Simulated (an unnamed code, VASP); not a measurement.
# Cross-check of Si54CN71 (C_N) between VASP and the unnamed code

Wanted: the spread between two codes on one cell, functional and k mesh. The cell is taken from a series of runs on this material, whose earlier steps may have relaxed, scaled, displaced or heated it; both programs get it as it stands.

Program: the unnamed code. Level of theory: plane waves, with VASP 6.6.1 beside it; PBEsol. Results are calculated unless marked as measured.

## (1) The starting structure

The cell holds 126 atoms: 54 Si, 71 N and 1 C. Cell: a = 13.206 Å, b = 13.206 Å, c = 8.731 Å, α = 90.0°, β = 90.0°, γ = 120.0°. It derives from Si3N4 (Si3N4 (P6_3/m)). Nearest the centre at fractional (0.576, 0.453, 0.583): C126 at 0.05 Å, Si53 at 1.73 Å, Si35 at 1.73 Å, Si32 at 1.76 Å, N80 at 2.84 Å, N122 at 2.85 Å, N99 at 2.85 Å, N115 at 2.88 Å.

## (2) the unnamed code: single point, PBEsol

The unnamed code runs on its PAW soft_1 files.

With cell and atoms fixed, the geometry can't cause a difference; cores, projectors, grids and the points listed under the comparison can.

Contents of input.yaml:

```yaml
crystal:
  checkpoint: "../qm1.relax.run"
  host: checkpoint
basis:
  ecutwfc: 420
  xc_grid: 2
hamiltonian:
  xc: pbesol
  pseudopotentials: { kind: paw, paw: { folder: soft_1 }, xc_functional: pbe }
kpoints:
  mp_grid: { grid: [2, 2, 2], shift: [0.5, 0.5, 0.5] }
scf:
  occupations: { method: fermi_dirac, width: 0.01 }
  max_iter: 60
output:
  forces: true
  eigenvalues: true
  charged_corrections: { defect_position: [0.576408, 0.453208, 0.583333] }
checkpoint:
  read: "../qm1.relax.run"
  write: "../qm1.point_neutral.run"
  compress: false
  write_wavefunctions: false
  write_every: 100000
magnetization:
  spin_polarized: true
  initial_magnetization: 1
  spin_locking: { lock_magnetization: hard }
```

Launch:

```sh
$ dft run input.yaml --threads 8 --pin off --max-ram 22609MiB --backend cpu --events-out ev --progress --plain --runs-dir out
```

Numbers of over 12 decimals in the logs are rounded to 6 here.

Output:

```text
checkpoint.read: neither the saved density nor the saved orbitals are used: the state is of another total charge, and does not settle where this run's electrons and spins go. The run starts from its atoms. Which states do: the manual's quickstart, A charge series.
crystal.checkpoint: the structure is that of <dir>, a `relax` run, at its step 7: its result, under pbesol at a charge of -1 e; 126 atoms read, 0 with a starting moment; this deck's charge is 0 e; no density is read with it (checkpoint.read); crystal.structure_sha256 for this input is
Engine: dft, aarch64-unknown-linux-gnu
Pseudopotentials: kind: paw
Pseudopotential: Si, paw, valence charge 4, recommended cutoff 420 eV (normal), soft_1/Si.paw
Pseudopotential: N, paw, valence charge 5, recommended cutoff 420 eV (normal), soft_1/N.paw
Pseudopotential: C, paw, valence charge 4, recommended cutoff 420 eV (normal), soft_1/C.paw
Functional definition: PBEsol
  exchange = pbesol_x
  correlation = pbesol_c
Crystal: 126 atoms, lattice volume = 1318.628 Å³
Basis set: ecut = 420 eV, 25805 PW (Γ), exchange–correlation on 180×180×120 points (8 copies of the dense FFT grid, shifted against one another)
Bands: 414, of which v1, the nominal top of the filled ones, is band 288 counted from 1 (287 counted from 0)
Symmetry: 1 space group operations
Space group: P1 (ITA 1), of the structure as read, at distance tolerance 1.1e-4 Å
Magnetic group: BNS 1.1 (UNI 1), of the structure as read, at distance tolerance 1.1e-4 Å
k-points: 4 of 8 (time reversal used)
Non-local potential: Si, projectors of the file, l = 0: 2, l = 1: 2, l = 2: 1
Non-local potential: N, projectors of the file, l = 0: 2, l = 1: 2, l = 2: 1
Non-local potential: C, projectors of the file, l = 0: 2, l = 1: 2, l = 2: 1
PAW form: soft (Blöchl's): semilocal exchange-correlation on the pseudo side does not see the compensation charge
PAW frozen core: Si, regenerated for the run's functional, and the local potential with it (the file was generated under x = pbe(κ = 0.804, μ = 0.219515), c = pbe(β = 0.066725))
PAW frozen core: N, regenerated for the run's functional, and the local potential with it (the file was generated under x = pbe(κ = 0.804, μ = 0.219515), c = pbe(β = 0.066725))
PAW frozen core: C, regenerated for the run's functional, and the local potential with it (the file was generated under x = pbe(κ = 0.804, μ = 0.219515), c = pbe(β = 0.066725))
PAW one-centre angular grid: Si, 110 points (default); XC on 64 Gauss nodes
PAW one-centre angular grid: N, 110 points (default); XC on 64 Gauss nodes
PAW one-centre angular grid: C, 110 points (default); XC on 64 Gauss nodes
Initial density: superposition of atomic densities (chi_scale 0.1, normalization cell, long waves kept (reshape's long-wave potential 0.22 eV rms))
Starting moments: Σ|m| = 1 μB on 126 of 126 sites
Initial wavefunctions: pseudopotential atomic-orbital guess
Functional: x = pbesol(κ = 0.804, μ = 0.123457), c = pbesol(β = 0.046)
SCF iter   1: F=—  HF=-60924.353010 eV  |F-HF|=—  |Δ(HF+E_count)|=         —  Δρ=7.39e-2 (↑7.39e-2 ↓7.31e-2)  dr2=3.04e2  dr2_m=1.07e-2  M=1.000 μB ∫|m|=1.003 μB  β_m=0.30  ethr=3.10e-3  ⟨swp⟩=6.0  Hψ=15048  notcnv=0  defer=363
preconditioner: auto → Resta (q_TF=auto, 2.376 Å⁻¹)  ε∞=3.6  [insulator: Δε(μ)=0.069 eV  Ē_g=15.262 eV  σ=0.010 eV  W_gap=0.94  n_scr=282 (ndim 8)  ℏωp=24.5 eV  f_vac=0.010  D(μ)=3.33/eV (n_scr^D=6)  ε∞_Penn≈3.6]
spin=Collinear: Resta preconditioning applied to the charge; magnetization (m = ρ↑ − ρ↓) channel mixes plain (no charge-response kernel on spin).
SCF iter   2: F=—  HF=-60851.095581 eV  |F-HF|=—  |Δ(HF+E_count)|=    7.33e1  Δρ=3.79e-2 (↑3.79e-2 ↓3.75e-2)  dr2=7.83e1  dr2_m=5.06e-3  M=1.000 μB ∫|m|=1.012 μB  β_m=0.44  ethr=3.10e-3  ⟨swp⟩=3.0  Hψ=6172  notcnv=0  defer=964
SCF iter   3: F=—  HF=-60829.356873 eV  |F-HF|=—  |Δ(HF+E_count)|=    2.17e1  Δρ=1.52e-2 (↑1.37e-2 ↓1.52e-2)  dr2=6.58e0  dr2_m=1.35e-1  M=1.000 μB ∫|m|=1.119 μB  β_m=0.67  ethr=3.10e-3  ⟨swp⟩=4.0  Hψ=8580  notcnv=0  defer=960
SCF iter   4: F=—  HF=-60828.972214 eV  |F-HF|=—  |Δ(HF+E_count)|=   3.85e-1  Δρ=9.31e-3 (↑5.13e-3 ↓9.31e-3)  dr2=5.12e0  dr2_m=1.05e-1  M=1.000 μB ∫|m|=1.107 μB  β_m=0.57  ethr=1.14e-3  ⟨swp⟩=3.2  Hψ=6216  notcnv=0  defer=970
SCF iter   5: F=—  HF=-60828.376396 eV  |F-HF|=—  |Δ(HF+E_count)|=   5.96e-1  Δρ=1.44e-3 (↑1.28e-3 ↓1.44e-3)  dr2=9.11e-2  dr2_m=2.11e-3  M=1.000 μB ∫|m|=1.084 μB  β_m=0.69  ethr=8.91e-4  ⟨swp⟩=3.2  Hψ=4878  notcnv=0  defer=968
SCF iter   6: F=—  HF=-60828.401331 eV  |F-HF|=—  |Δ(HF+E_count)|=   2.49e-2  Δρ=6.48e-4 (↑6.48e-4 ↓6.48e-4)  dr2=2.35e-2  dr2_m=4.75e-4  M=1.000 μB ∫|m|=1.084 μB  β_m=0.74  ethr=1.58e-5  ⟨swp⟩=5.0  Hψ=5180  notcnv=0  defer=960
[...]
k-point 2 ↑: bands = [... 284 lower, 7.6920, 7.7266, 7.9872, 8.0128, 12.6384, 12.7510, 12.7968, 12.8365, ... 122 higher]
  k-point 3 ↓: bands = [... 284 lower, 7.7150, 7.8509, 7.9993, 8.2840, 12.6444, 12.7589, 12.7996, 12.8426, ... 122 higher]
```

Wall time 5.1 min (8 threads of Arm Neoverse V2, shared host); peak memory 16 GiB.

## (3) VASP: single point, PBEsol

The same cell, functional, mesh and smearing now go to VASP, with its own data sets.

Lines of VASP's logs that name or quote its potential files are left out.

Contents of INCAR:

```
SYSTEM = Si54CN71
PREC = Accurate
ENCUT = 520
EDIFF = 1E-06
NELM = 200
ISMEAR = -1
SIGMA = 0.01
LREAL = Auto
ALGO = Normal
GGA = PS
NBANDS = 384
ISPIN = 2
MAGMOM = -0 -0 -0 -0 -0 -0 0 -0 -0 -0 -0 0 0 0 -0 -0 -0 -0 -0 -0 -0 -0 -0 -0 -0 -0 0 0 0 -0 -0 0 0 -0 0 0 -0 -0 -0 -0 -0 -0 -0 -0 0 -0 -0 0 0 0 -0 -0 0 0 0.01 0 0 0 0 0.01 0 0 0 0 0 0 0 0 0 0 0 0 0 0 0 0 0 0 0 0.01 -0 0 0 0.02 0.01 0 0.01 0 0.03 0 0 0.02 0.01 0 0.01 0 0.01 0 0.02 0 0 0.01 0 0 0 0 0.02 0 0 0 0 0.03 0 0 0.02 0.01 0 0 0 0.01 0 0.02 0 0 0 0.24
LORBIT = 11
LWAVE = .FALSE.
LCHARG = .FALSE.
ISIF = 2
ISYM = 0
NUPDOWN = 1
LASPH = .TRUE.
GGA_COMPAT = .FALSE.
KPAR = 4
```

Contents of POSCAR:

```
Si54CN71
1.0
   11.4366858822      6.6029736727      0.0000000000
  -11.4366858822      6.6029736727      0.0000000000
    0.0000000000      0.0000000000      8.7307673276
Si N C
54 71 1
Direct
    0.0198607983      0.8067009569      0.2496162665
    0.3524136959      0.4735181500      0.2498705099
[... 9 atom lines left out ...]
    0.8609770515      0.5477456047      0.2497713768
[... 1 atom line left out ...]
    0.4538832301      0.3143148847      0.2505812461
[... 2 atom lines left out ...]
    0.6475570756      0.5263180429      0.0831270106
[... 2 atom lines left out ...]
    0.3551362395      0.4713793763      0.5831367396
    0.6848593292      0.1401904471      0.5831341360
[... 1 atom line left out ...]
    0.5466176149      0.6858751522      0.4161638925
[... 2 atom lines left out ...]
    0.4713458043      0.1197960021      0.4160302548
    0.8065711515      0.7876208771      0.4158580451
    0.1900540631      0.2106701991      0.5831374447
[... 1 atom line left out ...]
    0.8583350300      0.5470091235      0.5831381308
[... 1 atom line left out ...]
    0.4516410999      0.3124284441      0.5831394555
[... 2 atom lines left out ...]
    0.6461583858      0.5262917789      0.4171169128
[... 2 atom lines left out ...]
    0.3524117661      0.4735208403      0.9163955140
[... 2 atom lines left out ...]
    0.5466183213      0.6858802264      0.7500859175
    0.8789626735      0.3534577670      0.7496238615
[... 1 atom line left out ...]
    0.4713454452      0.1197968361      0.7502190858
    0.8065724424      0.7876191962      0.7503827326
[... 2 atom lines left out ...]
    0.8609821918      0.5477456876      0.9165029554
[... 1 atom line left out ...]
    0.4538820771      0.3143145579      0.9156993253
[... 2 atom lines left out ...]
    0.6461568145      0.5262934480      0.7491390234
[... 2 atom lines left out ...]
    0.3327611419      0.3336031210      0.2497463974
[... 3 atom lines left out ...]
    0.6668276967      0.6667007187      0.0831046621
[... 7 atom lines left out ...]
    0.4549562002      0.2427119311      0.0831360838
[... 6 atom lines left out ...]
    0.7883004800      0.5456411903      0.0831336785
[... 1 atom line left out ...]
    0.5771733067      0.4528000906      0.2475251913
[... 1 atom line left out ...]
    0.9998296017      0.6666175097      0.5831608331
    0.3281293946      0.3292241133      0.5831613067
[... 3 atom lines left out ...]
    0.6677501816      0.6688983897      0.4118285278
    0.2139276740      0.4557725483      0.5831216240
    0.5453878835      0.1229796509      0.5831258877
    0.8805857328      0.7915136720      0.5831205671
[... 1 atom line left out ...]
    0.4217008429      0.5481663330      0.4155671999
[... 2 atom lines left out ...]
    0.4491602019      0.2377175526      0.4143261574
[... 1 atom line left out ...]
    0.2070056576      0.0880177234      0.5831249839
    0.5441626638      0.7572266869      0.5831274822
    0.8757897499      0.4240631140      0.5831252412
[... 2 atom lines left out ...]
    0.7893512224      0.5478883215      0.4143968002
[... 3 atom lines left out ...]
    0.3327632628      0.3336055607      0.9165697414
[... 3 atom lines left out ...]
    0.6677518977      0.6688989068      0.7543784588
[... 4 atom lines left out ...]
    0.4216941127      0.5481834406      0.7507079541
[... 2 atom lines left out ...]
    0.4491607581      0.2377183691      0.7519458503
[... 6 atom lines left out ...]
    0.7893456817      0.5478720511      0.7518728502
[... 1 atom line left out ...]
    0.5771712756      0.4528014514      0.9187281964
[... 1 atom line left out ...]
    0.5723236649      0.4530578061      0.5831274821
```

Contents of KPOINTS:

```
Points of the shifted mesh
8
Reciprocal
 0.2500000000  0.2500000000  0.2500000000 1
 0.2500000000  0.2500000000  0.7500000000 1
 0.2500000000  0.7500000000  0.2500000000 1
 0.2500000000  0.7500000000  0.7500000000 1
 0.7500000000  0.2500000000  0.2500000000 1
 0.7500000000  0.2500000000  0.7500000000 1
 0.7500000000  0.7500000000  0.2500000000 1
 0.7500000000  0.7500000000  0.7500000000 1
```

The projector-augmented-wave data sets are Si, N and C (PBE family, release 64).

Launch:

```sh
$ mpirun -np 16 vasp_std
```

Output:

```text
[banner, memory and clock lines left out]
running   16 mpi-ranks, on    1 nodes
[...]
|                                                                             |
|           W    W    AA    RRRRR   N    N  II  N    N   GGGG   !!!           |
|           W    W   A  A   R    R  NN   N  II  NN   N  G    G  !!!           |
|           W    W  A    A  R    R  N N  N  II  N N  N  G       !!!           |
|           W WW W  AAAAAA  RRRRR   N  N N  II  N  N N  G  GGG   !            |
|           WW  WW  A    A  R   R   N   NN  II  N   NN  G    G                |
|           W    W  A    A  R    R  N    N  II  N    N   GGGG   !!!           |
|                                                                             |
|     For optimal performance we recommend to set                             |
|       NCORE = 2 up to number-of-cores-per-socket                            |
|     NCORE specifies how many cores store one orbital (NPAR=cpu/NCORE).      |
|     This setting can greatly improve the performance of VASP for DFT.       |
[...]
|                                                                             |
|     You enforced a specific xc type in the INCAR file but a different       |
|     [... a line on the potential file left out ...]
|     I HOPE YOU KNOW WHAT YOU ARE DOING!                                     |
|                                                                             |

 LDA part: xc-table for (Slater+PW92), standard interpolation
 POSCAR, INCAR and KPOINTS ok, starting setup
[...]
entering main loop
       N       E                     dE             d eps       ncg     rms          rms(c)
DAV:   1     0.267737922994E+04    0.26774E+04   -0.28351E+05 12368   0.139E+03
DAV:   2    -0.955142901770E+03   -0.36325E+04   -0.34840E+04 15040   0.298E+02
DAV:   3    -0.121581912568E+04   -0.26068E+03   -0.25847E+03 14992   0.816E+01
DAV:   4    -0.122161684899E+04   -0.57977E+01   -0.57737E+01 15504   0.125E+01
[...]
DAV:  17    -0.108038298383E+04   -0.16815E-04   -0.12865E-05 14768   0.512E-03    0.575E-03
DAV:  18    -0.108038298770E+04   -0.38716E-05   -0.34703E-06 11352   0.287E-03    0.316E-03
DAV:  19    -0.108038298838E+04   -0.67777E-06   -0.12253E-06 11168   0.167E-03
   1 F= -.10803830E+04 E0= -.10803830E+04  d E =-.509636E-06  mag=     1.0000
```

From OUTCAR (step 3):

```text
 magnetization (x)
# of ion       s       p       d       tot
------------------------------------------
    1       -0.000  -0.000   0.000  -0.000
    2       -0.000  -0.000   0.000  -0.000
    3       -0.000  -0.000   0.000  -0.000
    4       -0.000  -0.000   0.000  -0.000
    5       -0.000  -0.000   0.000  -0.000
    6       -0.000  -0.000   0.000  -0.000
[...]
124       -0.000   0.001   0.000   0.001
  125        0.000   0.001   0.000   0.001
  126        0.011   0.237   0.000   0.248
--------------------------------------------------
tot          0.013   0.572   0.000   0.585
```

The run ends at a pressure of 0.91 GPa, with forces up to 2.3 eV/Å.

## (4) Differences

Known differences besides the potentials themselves: VASP starts from the moments at which the unnamed code ended; the cutoff is 420 eV in the unnamed code and 520 eV in VASP (PREC = Accurate, projectors in real space); the unnamed code makes its cores anew for this functional, VASP keeps those of its PBE data sets; site moments are counted in spheres of each program's own size. Total energies have different zeros and are not compared.

Both answers:

```csv
quantity,unnamed code,VASP,difference
"total moment, fixed by the input (μB)",1.00,1.00,0.00
moment on C126 (μB),0.24,0.25,0.00
```

Forces on 7 of the 126 atoms, those with the largest forces and the largest differences (eV/Å; atoms numbered as in POSCAR):

```csv
atom,"unnamed code x, y, z","VASP x, y, z"
Si20,"-0.868, -0.547, 0.000","-0.879, -0.545, 0.002"
Si32,"-0.012, -2.345, 0.000","-0.010, -2.347, -0.001"
Si35,"-0.064, 1.263, -1.845","-0.064, 1.268, -1.844"
Si53,"-0.062, 1.263, 1.845","-0.063, 1.270, 1.842"
N80,"0.291, 0.850, -0.001","0.298, 0.852, -0.001"
N99,"-0.415, -0.558, 0.476","-0.424, -0.566, 0.477"
N122,"-0.416, -0.557, -0.475","-0.425, -0.565, -0.476"
```

The forces differ by 2.8 meV/Å r.m.s., which is 1.0 % of the r.m.s. force of 0.276 eV/Å (both taken over all components).

## (5) What came out

| Quantity | Value |
| --- | --- |
| r.m.s. force difference (single point, PBEsol) | 1.0 % of the r.m.s. force |

**Reading.** The r.m.s. force difference is 1.0 % of the r.m.s. force (single point, PBEsol), within the 3 % picked in this series as the mark of a large difference. How closely two codes agree says nothing of how well the functional describes the real material.

[Lines on the potential files, build, host, timing and source positions are cut from VASP's logs without a mark.]

[Logs are printed without paths, hosts, clocks, repeated set-up lines and the standing remarks that a program may print on its own settings, such as how far it seeks lower states.]

[Hosts, paths, dates, database ids (printed as entryN), source tags and the programs' standing remarks are cut or masked in the printed files.]

[VASP runs that did not converge can be left out without a line of their own.]
